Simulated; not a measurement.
## BaF2: what changed settings do

All trials start from this input:

```yaml
crystal:
  lattice:
    - [0.0, 3.1128654085, 3.1128654085]
    - [3.1128654085, 0.0, 3.1128654085]
    - [3.1128654085, 3.1128654085, 0.0]
  atoms:
    - { symbol: Ba, position: [0.0, 0.0, 0.0] }
    - { symbol: F, position: [0.25, 0.25, 0.25] }
    - { symbol: F, position: [0.75, 0.75, 0.75] }
basis:
  ecutwfc: 420
kpoints:
  mp_grid: { grid: [4, 4, 4] }
hamiltonian:
  xc: pbe
scf:
  occupations: { method: gaussian, width: 0.1 }
output:
  forces: true
  stress: true
  eigenvalues: true
```

Command:

```bash
dft run input.yaml --threads 1 --pin off --max-ram 1331MiB --backend cpu --events-out ev --progress --plain --runs-dir out
```

The run converges in 7 SCF iterations on 8 irreducible k-points: pressure 0.55 GPa, gap on the sampled k-points 6.77 eV.

These settings were drawn at random to show what each does; none of the numbers is a converged property of the crystal. Each trial's input is given as a difference from the reference's; energies are extrapolated to zero smearing where there is one, and pressure is positive in compression.

Trial 1:

```diff
 hamiltonian:
+  dispersion: d3bjatm
 scf:
-  occupations: { method: gaussian, width: 0.1 }
+  occupations: { method: tetrahedron_uncorrected }
 output:
-  eigenvalues: true
+  eigenvalues: false
```

The run converges in 7 SCF iterations on 8 irreducible k-points: pressure -0.43 GPa.

Trial 2:

```diff
 hamiltonian:
+  dispersion: rvv10
 scf:
+  max_iter: 81
```

The program refuses the input:

```text
Error: inconsistent input (hamiltonian.dispersion, hamiltonian.xc): `dispersion: rvv10` has no transferable b for PBE exchange — Sabatini et al. (2013) fitted b=6.3 to rPW86, and the PBE refits of Peng & Perdew (2017) are task-dependent (b=6.6 S22 / b=10.0 layered). Use `xc: {exchange: rpw86 …
```

Trial 3:

```diff
 basis:
+  ecutrho_ratio: 3
 kpoints:
-  mp_grid: { grid: [4, 4, 4] }
+  mp_grid: { grid: [2, 2, 2] }
 hamiltonian:
+  hubbard: { sites: [{ species: F, l: p, u_eff: 1.4 }] }
```

The run converges in 8 SCF iterations on 3 irreducible k-points: pressure 0.90 GPa, gap on the sampled k-points 7.38 eV. It warns that the density cutoff lies under the recommended one. Under a U the state reached may not be the lowest.

Trial 4 (volume scaled):

```diff
 crystal:
   lattice:
-    - [0.0, 3.1128654085, 3.1128654085]
-    - [3.1128654085, 0.0, 3.1128654085]
-    - [3.1128654085, 3.1128654085, 0.0]
+    - [0.0, 3.2613165689, 3.2613165689]
+    - [3.2613165689, 0.0, 3.2613165689]
+    - [3.2613165689, 3.2613165689, 0.0]
 basis:
-  ecutwfc: 420
+  ecutwfc: 40
 scf:
+  max_iter: 53
```

The run converges in 11 SCF iterations on 8 irreducible k-points: energy 168 eV per atom above the reference, pressure -70.34 GPa (unreliable at so low a cutoff), gap on the sampled k-points 4.02 eV. It warns that the cutoff lies under the recommended one, 420 eV for these potentials.

Trial 5:

```diff
 basis:
+  ecutrho_ratio: 2
 scf:
+  convergence: { dr2_threshold: "1e-3 eV" }
+  max_iter: 92
```

The run converges in 6 SCF iterations on 8 irreducible k-points: energy 3.71 meV per atom below the reference, pressure 0.97 GPa, gap on the sampled k-points 6.73 eV. It warns that the density cutoff lies under the recommended one; that the SCF threshold is loose for the forces; that the SCF threshold is loose for the stress.

Trial 6:

```diff
 hamiltonian:
+  hubbard: { sites: [{ species: F, l: p, u_eff: 5.5 }] }
```

The run converges in 7 SCF iterations on 8 irreducible k-points: pressure 0.49 GPa, gap on the sampled k-points 8.89 eV.

Wall time of the runs with 3 atoms in the input, where recorded: PBE single point (3 runs), 1.6 to 3.4 s each; PBE+D3(BJ)+ATM single point, 2.9 s; PBE+U single point (2 runs), 3.5 to 4.1 s each. They ran on one thread (processor not recorded). Each time covers all that its run computed. The program was a development build.
